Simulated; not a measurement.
**GeSe2 under pressure: fit and missing row**

GeSe2, I-42d, a = 5.781 Å, c = 9.620 Å. This isn't the usual stable structure of the compound. The program: PBEsol, PAW, 420 eV, Γ-centred 8×8×8 mesh on 6 atoms, Gaussian smearing 0.02 eV; no spin polarisation. Cell and atoms are relaxed at each pressure, and no other structure is tried, so the rows at high pressure may lie past a change of phase.

```
V (Å³/atom) P (GPa)
     20.335    11.96
     23.010     4.03
     25.275     1.01
     26.794     0.02
     28.837        ?
```

Q: Take V0 = 26.794 Å³/atom, count pressures from its P0 = 0.02 GPa, fit the third-order Birch–Murnaghan form to the other rows, and predict the missing pressure.

A: With the Eulerian strain f = ½[(V0/V)^(2/3) − 1] and y = (P − P0)/[3f(1 + 2f)^(5/2)], the form is the line y = B0 + 1.5 B0 (B0′ − 4) f. Rows (f, y): 0.10094, 24.90; 0.05341, 19.42; 0.01984, 15.09. Means f = 0.05806, y = 19.803; Σ(Δf)² = 0.003321, ΣΔfΔy = 0.4005; the slope is their ratio. y = 12.80 + 120.6 f GPa, so B0 = 12.8 GPa and B0′ = 4 + 2 × (120.6)/(3 × 12.80) = 10.28. At V = 28.837, f = -0.02390, y = 9.918 and P = -0.61 GPa. The run gave -0.97 GPa, so the fit is 0.36 GPa too high, 2.8 % of the span of the series, against an rms of 0.03 GPa on the fitted rows. The row lies outside the fitted range. The records show no cause, and too few rows are left to test a further term. A B0′ outside 2 to 8 is unusual except in layered or molecular crystals, and here it hangs on few rows.

Where the gap has closed, the smearing of 0.02 eV or less is narrow for a metal on this mesh. The mesh isn't the same in all rows (8×8×8, 10×10×10).

Time and hardware: 8 of the runs behind this (inputs of 6 atoms) took 50 s to 5.5 min of wall time each (median 3.9 min), on one thread of Intel Xeon Platinum 8488C (Sapphire Rapids). Among them: PBEsol cell relaxation, 4.5 min. Launch command: `dft run input.yaml --threads 1 --pin off --max-ram 2560MiB --backend cpu --events-out ev --progress --plain --runs-dir out`. The hosts were shared, so the times are rough. The program was a development build.
